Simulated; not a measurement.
# InSb: lattice vibrations and screening

The task, for InSb: relax the cell, tighten the relaxation for response calculations and compute the phonons at Γ and, if it has a gap, its response to an electric field.

Program: an electronic-structure code. Level of theory: DFT PBE, scalar-relativistic, plane waves, PAW. These are calculated values, not measurements.

## 1. Starting point

Symmetry: F-43m, No. 216, cubic system. Conventional cell: a = 6.478 Å, b = 6.478 Å, c = 6.478 Å, α = 90.00°, β = 90.00°, γ = 90.00°. In (site symmetry -43m) has 4 Sb at 2.81 Å as nearest neighbours. Sb (site symmetry -43m) has 4 In at 2.81 Å as nearest neighbours.

Coordinates:

```cif
data_structure
_symmetry_space_group_name_H-M 'P 1'
_symmetry_Int_Tables_number 1
_cell_length_a 4.5808
_cell_length_b 4.5808
_cell_length_c 4.5808
_cell_angle_alpha 60.000
_cell_angle_beta 60.000
_cell_angle_gamma 60.000
_cell_volume 67.97
loop_
_atom_site_label
_atom_site_type_symbol
_atom_site_fract_x
_atom_site_fract_y
_atom_site_fract_z
_atom_site_occupancy
In1 In 0.00000 0.00000 0.00000 1
Sb1 Sb 0.25000 0.25000 0.25000 1
```

The structure comes from the Crystallography Open Database.

(A quick probe on a coarse mesh, which set the mesh and smearing, is not shown.)

## 3. Full relaxation

Input file input.yaml:

```yaml
crystal:
  lattice:
    - [0.0, 3.2391, 3.2391]
    - [3.2391, 0.0, 3.2391]
    - [3.2391, 3.2391, 0.0]
  atoms:
    - { symbol: In, position: [0.0, 0.0, 0.0] }
    - { symbol: Sb, position: [0.25, 0.25, 0.25] }
basis:
  ecutwfc: 420
kpoints:
  mp_grid: { grid: [6, 6, 6] }
hamiltonian:
  xc: pbe
scf:
  occupations: { method: gaussian, width: 0.1 }
output:
  forces: true
  stress: true
  eigenvalues: true
relax:
  adjacent_minimum: "off"
  f_tol: 0.005
  max_steps: 80
  cell: { stress_tol: 0.05 }
```

The run is started by

```console
$ dft run input.yaml --threads 1 --pin off --max-ram 2560MiB --backend cpu --events-out ev --progress --plain --runs-dir out
```

The session goes on with these runs: tight relaxation for the response runs, with the smearing for a metal; phonons at the zone centre.

Before running it: what results should come out? Wanted: relaxed cell; volume; formation energy; optical modes at Γ.

**Answer**, as computed:

| quantity | value |
| --- | --- |
| relaxed cell (conventional) | a = 6.642 Å, b = 6.642 Å, c = 6.642 Å, α = 90.00°, β = 90.00°, γ = 90.00° |
| space group (0.01 Å) | F-43m (No. 216) |
| volume | 36.62 Å³/atom |
| formation energy (elements from runs with the same settings, not shown) | -0.12 eV/atom |
| optical modes at Γ | 161 cm⁻¹ |

The cell grew by 7.8 % in volume on relaxing. No zone-centre mode is imaginary. That tests stability at Γ alone. Measured lines, each beside the nearest calculated frequency (matched by position alone): 190 measured, 161 calculated; 180 measured, 161 calculated cm⁻¹; the first is 190 cm⁻¹ (300 K; “Raman study of lattice vibrations in type II superlattice InAs/InAs1-xSbx”, 2017, arxiv:1704.04770). Two lines fall on one calculated mode, so one of these pairs is wrong. A miss of over 12 % may mean a second-order line, another phase or a wrong row. Spin-orbit coupling is left out for Sb. InSb is measured to have a gap, so the metal found with PBE is a failure of that level. In a metal such response values depend on mesh and smearing, which were not converged here.

**Sources of the measured values.**

InSb, zinc-blende phase: phonons, dielectric constant, electron masses and a core level

Raman scattering from bulk crystals puts the zone-centre TO mode at 180 cm⁻¹ [1] and, at room temperature in (110) backscattering, at 179.6 cm⁻¹ [2]. The LO mode lies at 190.0 cm⁻¹ in (001) backscattering [2]. A buffer layer beneath an α-Sn film gives 187 cm⁻¹ for LO [3], but this is a weak shoulder on the α-Sn peak, so the bulk line is the better reference. Thermal expansion and anharmonicity leave the room-temperature frequencies a few cm⁻¹ below those of a static harmonic lattice.

THz reflectivity of a nominally undoped bulk crystal, fitted with a Drude–Lorentz model, gives TO at 5.3 THz, LO at 5.7 THz and ε∞ = 15.8 [6]. The fitted phonon damping of 0.6 THz exceeds the LO–TO splitting [6], so the Raman lines are a sharper test of the splitting.

THz-pump, THz-probe absorption in nominally undoped InSb shows a peak at 1.2 THz after intense THz excitation, seen at 80 K [4]; a later paper describes the same feature [5] and should not be counted as independent confirmation. It is tentatively assigned to a two-phonon difference process, LO minus LA at the zone boundary [4, 5], and is not a single-phonon frequency.

Cyclotron resonance gives a band-edge electron mass of 0.013 mₑ in earlier microwave work quoted in [8]. Photoexcited electrons in a 6.5 μm layer on GaAs give about 0.0149 mₑ at 4 K, which the authors find consistent with the earlier result within experimental error [8]. In a doped 30 nm quantum well the mass is 0.025 mₑ at 4.2 K [7].

Magnetotransport in another doped 30 nm well gives 0.022 ± 0.002 mₑ [9]. Confinement and the strongly nonparabolic conduction band raise both well masses above the bulk band-edge value.

X-ray photoemission places the In 3d level (presumably the 3d5/2 component) of an InSb(100) substrate under an oxide film at 444.0 eV [10].

Sources

[1] "Mapping of Electronic Band Gap along the Axis of Single InAs/InSbxAs1-x Heterostructured Nanowire" (2016, arXiv:1607.06570)
[2] "Raman study of lattice vibrations in type II superlattice InAs/InAs1-xSbx" (2017, arXiv:1704.04770)
[3] "Controlling structural phases of Sn through lattice engineering" (2024, arXiv:2407.17609)
[4] "Impact ionization in InSb probed by THz-pump THz-probe spectroscopy" (2008, arXiv:0812.4754)
[5] "THz-pump -- THz-probe spectroscopy of semiconductors at high field strengths" (2009, arXiv:0904.2516)
[6] "2D THz spectroscopic investigation of ballistic conduction-band electron dynamics in InSb" (2019, arXiv:1901.00691)
[7] "Cyclotron-resonance-assisted photon drag effect in InSb/InAlSb quantum wells excited by terahertz radiation" (2013, arXiv:1312.0726)
[8] "Hot electron cooling in InSb probed by ultrafast time-resolved terahertz cyclotron resonance" (2021, arXiv:2109.05241)
[9] "Ballistic superconductivity and tunable π–junctions in InSb quantum wells" (2019, doi:10.1038/s41467-019-11742-4)
[10] "Electrical properties and thermal stability in stack structure of HfO2/Al2O3/InSb by atomic layer deposition" (2017, doi:10.1038/s41598-017-09623-1)

From “Raman study of lattice vibrations in type II superlattice InAs/InAs1-xSbx”, 2017, arxiv:1704.04770, for a bulk crystal of InSb at 300 K: Raman line 190 cm⁻¹.

Wall-clock times: PBE single point (2 atoms), 5.4 s; PBE cell relaxation (2 runs, 2 atoms), 24 to 29 s each; PBE phonon run, 34 s. They ran on one thread of AMD EPYC (Zen 3). Each time covers all that its run computed. The hosts were shared, so the times are rough. The program was a development build.
